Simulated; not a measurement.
## Settings compared: Ti₃Hg

Launch command:

```bash
dft run input.yaml --threads 1 --pin off --max-ram 2560MiB --backend cpu --events-out ev --progress --plain --runs-dir out
```

The input file (plane waves):

```yaml
crystal:
  lattice:
    - [5.2302073, 0.0, 0.0]
    - [0.0, 5.2302073, 0.0]
    - [0.0, 0.0, 5.2302073]
  atoms:
    - { symbol: Ti, position: [0.25, 0.0, 0.5] }
    - { symbol: Ti, position: [0.5, 0.75, 0.0] }
    - { symbol: Ti, position: [0.75, 0.0, 0.5] }
    - { symbol: Ti, position: [0.5, 0.25, 0.0] }
    - { symbol: Ti, position: [0.0, 0.5, 0.75] }
    - { symbol: Ti, position: [0.0, 0.5, 0.25] }
    - { symbol: Hg, position: [0.0, 0.0, 0.0] }
    - { symbol: Hg, position: [0.5, 0.5, 0.5] }
  symmetry: { tolerance: 0.0003 }
kpoints:
  mp_grid: { grid: [4, 4, 4], shift: [0, 0, 0] }
magnetization:
  spin_polarized: false
scf:
  occupations: { method: fermi_dirac }
hamiltonian:
  pseudopotentials: { kind: paw }
  xc: pbe
basis:
  ecutwfc: 420
output:
  forces: true
  stress: true
  eigenvalues: true
```

Origin of the cell: a database entry, scaled a little.

The smearing width isn't typed, so it takes its default of 0.1 eV.

Output of this run (shortened):

```
SCF iter   1: F=—  HF=-42625.952765 eV  Δρ=2.81e-3  dr2=5.18e-3
SCF iter   2: F=—  HF=-42625.956339 eV  Δρ=1.79e-3  dr2=2.12e-3
SCF iter   3: F=—  HF=-42625.957512 eV  Δρ=4.40e-4  dr2=2.60e-4
SCF iter   4: F=—  HF=-42625.957472 eV  Δρ=1.58e-4  dr2=3.49e-5
SCF iter   5: F=—  HF=-42625.957527 eV  Δρ=3.66e-5  dr2=1.64e-6
SCF iter   6: F=-42625.957528 eV  HF=-42625.957528 eV  Δρ=7.52e-6  dr2=6.72e-8
SCF 1 converged in 6 iterations: F = -42625.957528 eV  dr2 = 6.72e-8
SCF converged after 6 iterations
Free energy (F): -42625.957528 eV
Harris-Foulkes:  -42625.957528 eV  (|F-HF|=1.09e-8)
Internal energy: -42625.685757 eV  (E = F + TS)
E sigma→0 (E₀):  -42625.821642 eV
Entropy (-TS):   -0.271770 eV (-33.971 meV/atom)
Fermi energy:    14.841541 eV
--- Per-component energies (eV) ---
  E_band       = -1637.216628
  E_kinetic    = 2840.525420
  E_local      = -9750.512113  (includes V_loc(G=0)·N_el)
  E_nonlocal   = 185.967153
  E_hartree    = 4123.316515
  E_xc         = -1029.486515
  E_vxc        = -1261.716779  (∫ρ·V_xc dr)
  E_paw        = -26168.247263  (= ΣΔE_a)
  E_vpaw       = -1898.131634  (= ΣTr[D̂ρ^β])
  E_aug_tail   = 0.002585  (compensation charges beyond the density's cutoff)
  E_ewald      = -12827.251539
  E_smearing   = -0.271770  (= −TS)
  Σ components = -42625.957528   (vs F -42625.957528, Δ=0.00e0)
--- Forces (eV/Å), atoms counted from 1 ---
  atom   1  Ti     0.000000    -0.000000     0.000000
  atom   2  Ti     0.000000     0.000000     0.000000
  atom   3  Ti    -0.000000     0.000000     0.000000
  atom   4  Ti    -0.000000     0.000000     0.000000
  atom   5  Ti    -0.000000     0.000000    -0.000000
  atom   6  Ti    -0.000000     0.000000    -0.000000
  atom   7  Hg     0.000000     0.000000     0.000000
  atom   8  Hg     0.000000    -0.000000    -0.000000
  max |Σ_I F_I| component: 2.80e-17 eV/Å
--- Stress (GPa, compression-positive) ---
       -2.178562       0.000000       0.000000
        0.000000      -2.178562       0.000000
        0.000000       0.000000      -2.178562
  P = ⅓ Tr σ = -2.1786 GPa (-21.786 kbar)
```

The same input was run again with these changes:

1. `kpoints.mp_grid.grid` [4, 4, 4] → [5, 5, 5]; `scf.initial_density.chi_scale` default → 0.0; `scf.eigensolver.kind` default → davidson
2. `scf.occupations.method` fermi_dirac → tetrahedron
3. `basis.xc_grid` default → 1
4. `magnetization` { spin_polarized: false } → { spin_polarized: true, spin_orbit: true }; `hamiltonian.pseudopotentials` { kind: paw } → { kind: nc }; `scf.max_iter` default → 80; typed moments: none

```tsv
run	end	SCF iterations	P (GPa)	max force component (eV/Å)	gap on mesh (eV)	moment (μB)	ΔE(σ→0) (meV/atom)
base	converged	6	-2.18	0.000	none	–	0
1	converged	9	-2.18	0.000	none	–	-1.41
2	converged	7	-2.29	0.000	none	–	-1.21
3	converged	6	-2.18	0.000	none	–	-0.01
4	input refused	0	–	–	–	–	–
```

Energies are compared only where functional, datasets, charge and starting cell are the same.

Caveats of the base run: no moments, though an odd count or open d shells may carry them; no spin-orbit coupling, though heavy elements are present; the k mesh is coarse if the cell is a metal.

Run 2: forces and stress under tetrahedra may miss the slope of the energy.

Time of the base run: 5.4 s of wall time on 1 CPU thread(s) of a shared host, from the program's own first density.
